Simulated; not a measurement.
# Debugging a calculation of Fe₃Co

Someone meant to compute Fe₃Co with r2SCAN, plane waves and PAW and wrote this input.

```yaml
crystal:
  lattice:
    - [4.023579445, 0.0, 0.0]
    - [0.0, 4.023579445, 0.0]
    - [0.0, 0.0, 2.82770517]
  atoms:
    - { symbol: Fe, position: [0.5, 0.5, 0.0] }
    - { symbol: Fe, position: [0.5, 0.0, 0.5] }
    - { symbol: Fe, position: [0.0, 0.5, 0.5] }
    - { symbol: Co, position: [0.0, 0.0, 0.0] }
basis:
  ecutwfc: 500
kpoints:
  mp_grid: { grid: [10, 10, 14] }
hamiltonian:
  xc: r2scan
scf:
  occupations: { method: gaussian, width: 0.1 }
output:
  forces: true
  stress: true
  eigenvalues: true
```

Command:

```bash
dft run input.yaml --threads 1 --pin off --max-ram 2560MiB --backend cpu --events-out ev --progress --plain --runs-dir out
```

Output, shortened (HF is the Harris–Foulkes energy, dr2 the density residual in eV):

```text
Crystal: 4 atoms, lattice volume = 45.778 Å³
Basis set: ecut = 500 eV, 1163 PW (Γ), exchange–correlation on 120×120×96 points (64 copies of the dense FFT grid, shifted against one another)
Bands: 39, of which v1, the nominal top of the filled ones, is band 33 counted from 1 (32 counted from 0)
Symmetry: 16 space group operations
Space group: P4/mmm (ITA 123), of the structure as read, at distance tolerance 3.6e-5 Å
k-points: 168 of 1400
PAW frozen core: Fe, regenerated for the run's functional (the file was generated under x = pbe(κ = 0.804, μ = 0.2195), c = pbe(β = 0.0667))
PAW frozen core: Co, regenerated for the run's functional (the file was generated under x = pbe(κ = 0.804, μ = 0.2195), c = pbe(β = 0.0667))
Initial density: superposition of atomic densities, corrected by the library's trained network
SCF iter   1: HF=-18584.714336 eV  Δρ=9.60e-2  dr2=4.16e0  dr2_τ=1.09e-1
SCF iter   2: HF=-18589.964499 eV  Δρ=7.33e-1  dr2=2.41e2  dr2_τ=2.25e0  recentre
SCF iter   3: HF=-18584.810812 eV  Δρ=4.87e-2  dr2=9.50e-1  dr2_τ=2.99e-2
SCF iter   4: HF=-18584.787840 eV  Δρ=1.37e-2  dr2=6.64e-2  dr2_τ=1.72e-3
   ...
SCF iter  14: HF=-18584.791477 eV  Δρ=4.35e-5  dr2=7.77e-7  dr2_τ=6.53e-9
SCF iter  15: HF=-18584.791477 eV  Δρ=2.75e-5  dr2=3.87e-7  dr2_τ=5.23e-9
SCF iter  16: F=-18584.791477 eV  HF=-18584.791477 eV  Δρ=1.08e-5  dr2=4.96e-8  dr2_τ=5.63e-10
the search or the solves at the SCF's close seem to have found levels that the self-consistency loop had missed (the run counts 4). By its estimate they hold under 1e-12 electrons; where the run keeps them, the occupations were computed again with them
SCF 1 converged in 16 iterations: F = -18584.791477 eV  dr2 = 4.96e-8
SCF converged after 16 iterations
Free energy (F): -18584.791477 eV
E sigma→0 (E₀):  -18584.753810 eV
Entropy (-TS):   -0.075334 eV (-18.833 meV/atom)
Fermi energy:    18.015651 eV
--- Forces (eV/Å), atoms counted from 1 ---
  atom   1  Fe     0.00000000     0.00000000     0.00000000
  atom   2  Fe     0.00000000     0.00000000     0.00000000
  atom   3  Fe     0.00000000    -0.00000000     0.00000000
  atom   4  Co     0.00000000     0.00000000     0.00000000
--- Stress (GPa, compression-positive) ---
      -26.993202       0.000000       0.000000
        0.000000     -26.993202       0.000000
        0.000000       0.000000     -25.764437
  P = ⅓ Tr σ = -26.5836 GPa (-265.836 kbar)
```

Task: The run converged, but its numbers aren't those of the intended crystal and state. Why?

Result: The fault is no spin polarisation on a magnet. Without spin the run can't find the magnetic state. The cure is spin polarisation with moments.

Fix:

```diff
 crystal:
   atoms:
-    - { symbol: Fe, position: [0.5, 0.5, 0.0] }
-    - { symbol: Fe, position: [0.5, 0.0, 0.5] }
-    - { symbol: Fe, position: [0.0, 0.5, 0.5] }
-    - { symbol: Co, position: [0.0, 0.0, 0.0] }
+    - { symbol: Fe, position: [0.5, 0.5, 0.0], spin: 3.03 }
+    - { symbol: Fe, position: [0.5, 0.0, 0.5], spin: 3.2 }
+    - { symbol: Fe, position: [0.0, 0.5, 0.5], spin: 3.2 }
+    - { symbol: Co, position: [0.0, 0.0, 0.0], spin: 2.15 }
+magnetization:
+  spin_polarized: true
```

The mended run converges, with a pressure of 0.37 GPa, site moments (μB) Fe +2.69, Fe +2.87 (×2), Co +1.92. The faulty run's energy lay 1.25 eV per atom higher.

The mended run took 5.8 min on 1 thread of Intel(R) Xeon(R) Processor @ 2.50GHz (Skylake/Cascade Lake) (shared host), peak memory 1 GiB.